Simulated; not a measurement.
CrSBr under changes of volume

One of the cells (23.554 Å³/atom); the others are scaled copies at fixed shape and fractional positions:

```
Br Cr S
1.0
     3.54046    0.00000    0.00000
     0.00000    4.75547    0.00000
     0.00000    0.00000    8.39404
Br Cr S
2 2 2
Direct
  0.50000 0.50000 0.33404
  0.00000 0.00000 0.66596
  0.00000 0.50000 0.12126
  0.50000 0.00000 0.87874
  0.00000 0.00000 0.07050
  0.50000 0.50000 0.92950
```

The cell is a database's computed one.

* Program: an electronic-structure code
* Functional: PBE
* Potentials or basis: built-in PAW
* Cutoff: 420 eV (not typed: the program's choice for these potentials)
* k mesh: 8 × 6 × 3
* Occupations: fermi-dirac, width 0.05 eV
* Spin: collinear spin, ferromagnetic start
* Starting moments: [0.0, 0.0, 3.0, 3.0, 0.0, 0.0] μB

| volume (Å³/atom) | energy over the lowest point (meV/atom) | pressure (GPa) | gap on the mesh (eV) | largest force (eV/Å) |
| --- | --- | --- | --- | --- |
| 22.141 | ? | ? | ? | ? |
| 22.612 | 9.61 | 3.2 | 0.46 | 0.371 |
| 23.083 | 2.65 | 1.6 | 0.44 | 0.189 |
| 23.554 | 0.00 | 0.2 | 0.43 | 0.140 |
| 24.026 | 1.23 | -1.0 | 0.41 | 0.250 |
| 24.497 | 5.94 | -2.1 | 0.39 | 0.352 |
| 24.968 | 13.77 | -3.1 | 0.37 | 0.446 |

Task: What does the run at 22.141 Å³/atom give?

Result: Energy over the lowest point 21.41 meV/atom; pressure 4.9 GPa; gap on the mesh 0.48 eV; largest force 0.568 eV/Å.

Worked out: A Birch-Murnaghan fit of order 3 (a polynomial in V^(-2/3)) to the other rows has its minimum at 23.63 Å³/atom with B0 = V·E''(V) = 65 GPa and B' = 4.4 at fixed shape and positions, which overstates the stiffness. It gives 21.38 meV/atom at 22.141 Å³/atom, against the run's 21.41, and -dE/dV = 4.9 GPa, against 4.9. A straight line through the other rows of the gap, of slope -0.893 eV per unit of ln V (its deformation potential), extrapolates to 0.48 eV, against the run's 0.48.

Energies are extrapolated to zero smearing.

Caveats: odd divisions of the mesh miss points on the zone boundary, where band edges often lie, so the gap on the mesh can be too wide; only a ferromagnetic start was run, and an antiferromagnetic order may lie lower in energy.

A mesh can miss the band edges. Spin-orbit coupling on Br is left out.

Cost: 7 timed runs behind this (PBE single point; inputs of 6 atoms) took 21 to 25 s of wall time each (median 22 s), on 2 threads of Arm Neoverse V1. Launch command: `dft run input.yaml --threads 2 --pin off --max-ram 5120MiB --backend cpu --events-out ev --progress --plain --runs-dir out`. The hosts were shared with other jobs. The program was a development build.
